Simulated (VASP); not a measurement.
Here is a VASP 6.6.1 calculation.

File POSCAR:

```
HgS
1.0
    4.1450000000      0.0000000000      0.0000000000
   -2.0725000000      3.5896752987      0.0000000000
    0.0000000000      0.0000000000      9.4960000000
Hg S
3 3
Direct
    0.2802000000      0.2802000000      0.0000000000
    0.0000000000      0.7198000000      0.3333333333
    0.7198000000      0.0000000000      0.6666666667
    0.5111000000      0.5111000000      0.5000000000
    0.0000000000      0.4889000000      0.8333333333
    0.4889000000      0.0000000000      0.1666666667
```

File INCAR.step1:

```
PREC = Accurate
ENCUT = 520
EDIFF = 1E-6
ISMEAR = 0
SIGMA = 0.02
LREAL = False
LASPH = True
NELM = 80
ALGO = Normal
ISIF = 2
LWAVE = False
LCHARG = True
GGA = PS
NBANDS = 36
KPAR = 2
```

KPOINTS.step1

```
Automatic mesh
0
Gamma
  8 8 4
```

File INCAR.step2:

```
PREC = Accurate
ENCUT = 520
EDIFF = 1E-6
ISMEAR = 0
SIGMA = 0.05
LREAL = False
LASPH = True
NELM = 80
ALGO = Normal
ISIF = 2
LWAVE = False
LCHARG = False
GGA = PS
NBANDS = 36
ICHARG = 11
KPAR = 2
```

The input KPOINTS.step2:

```
path GMKGALHA,LM,KH
20
line-mode
reciprocal
 0.0000000000  0.0000000000  0.0000000000  G
 0.5000000000  0.0000000000  0.0000000000  M

 0.5000000000  0.0000000000  0.0000000000  M
 0.3333333333  0.3333333333  0.0000000000  K

 0.3333333333  0.3333333333  0.0000000000  K
 0.0000000000  0.0000000000  0.0000000000  G

 0.0000000000  0.0000000000  0.0000000000  G
 0.0000000000  0.0000000000  0.5000000000  A

 0.0000000000  0.0000000000  0.5000000000  A
 0.5000000000  0.0000000000  0.5000000000  L

 0.5000000000  0.0000000000  0.5000000000  L
 0.3333333333  0.3333333333  0.5000000000  H

 0.3333333333  0.3333333333  0.5000000000  H
 0.0000000000  0.0000000000  0.5000000000  A

 0.5000000000  0.0000000000  0.5000000000  L
 0.5000000000  0.0000000000  0.0000000000  M

 0.3333333333  0.3333333333  0.0000000000  K
 0.3333333333  0.3333333333  0.5000000000  H
```

Potentials or basis: VASP PAW PBE potentials, release 64 (Hg, S).

Command:

```sh
$ cat potpaw_PBE.64/Hg/POTCAR potpaw_PBE.64/S/POTCAR > POTCAR
$ cp INCAR.step1 INCAR
$ cp KPOINTS.step1 KPOINTS
$ mpirun -np 2 vasp_std > vasp.out
$ cp INCAR.step2 INCAR
$ cp KPOINTS.step2 KPOINTS
$ mpirun -np 2 vasp_std > vasp.out
```

Estimate the band gap along the path.

1.37 eV, indirect (least direct gap 1.40 eV).

What does it give for the band gap on the k mesh?

1.37 eV, indirect (least direct gap 1.40 eV).

Levels at the corners of the path, in eV from the valence-band top:
```tsv
point	band 24	band 25	band 26	band 27	band 28	band 29	band 30	band 31
Γ	-1.44	-0.34	-0.03	-0.03	1.37	3.25	3.25	4.84
M	-2.06	-1.13	-0.76	-0.67	1.68	2.93	2.97	3.30
M	-2.06	-1.13	-0.76	-0.67	1.68	2.93	2.97	3.30
K	-2.67	-1.35	-0.84	-0.84	2.37	2.70	2.70	5.51
K	-2.67	-1.35	-0.84	-0.84	2.37	2.70	2.70	5.51
Γ	-1.44	-0.34	-0.03	-0.03	1.37	3.25	3.25	4.84
Γ	-1.44	-0.34	-0.03	-0.03	1.37	3.25	3.25	4.84
A	-1.32	-0.09	-0.04	-0.04	2.28	2.28	2.87	4.77
A	-1.32	-0.09	-0.04	-0.04	2.28	2.28	2.87	4.77
L	-1.85	-1.77	-0.76	-0.70	1.98	2.65	3.03	3.98
L	-1.85	-1.77	-0.76	-0.70	1.98	2.65	3.03	3.98
H	-2.07	-2.01	-2.01	-0.61	2.68	3.35	3.35	4.84
H	-2.07	-2.01	-2.01	-0.61	2.68	3.35	3.35	4.84
A	-1.32	-0.09	-0.04	-0.04	2.28	2.28	2.87	4.77
L	-1.85	-1.77	-0.76	-0.70	1.98	2.65	3.03	3.98
M	-2.06	-1.13	-0.76	-0.67	1.68	2.93	2.97	3.30
K	-2.67	-1.35	-0.84	-0.84	2.37	2.70	2.70	5.51
H	-2.07	-2.01	-2.01	-0.61	2.68	3.35	3.35	4.84
```

Caveat: the log is that of the step along the path at fixed density, whose energy, stress, charges and moments have no meaning; spin-orbit coupling is left out, which moves the levels of the heavy elements. A hybrid or GW would open this gap; PBEsol tends to underestimate it.

Timing: the PBEsol band structure behind this (6 atoms in its input) needed 3.2 min (wall time) on 2 MPI ranks of Intel Xeon Platinum 8488C (Sapphire Rapids). The host was shared, so the time is rough.
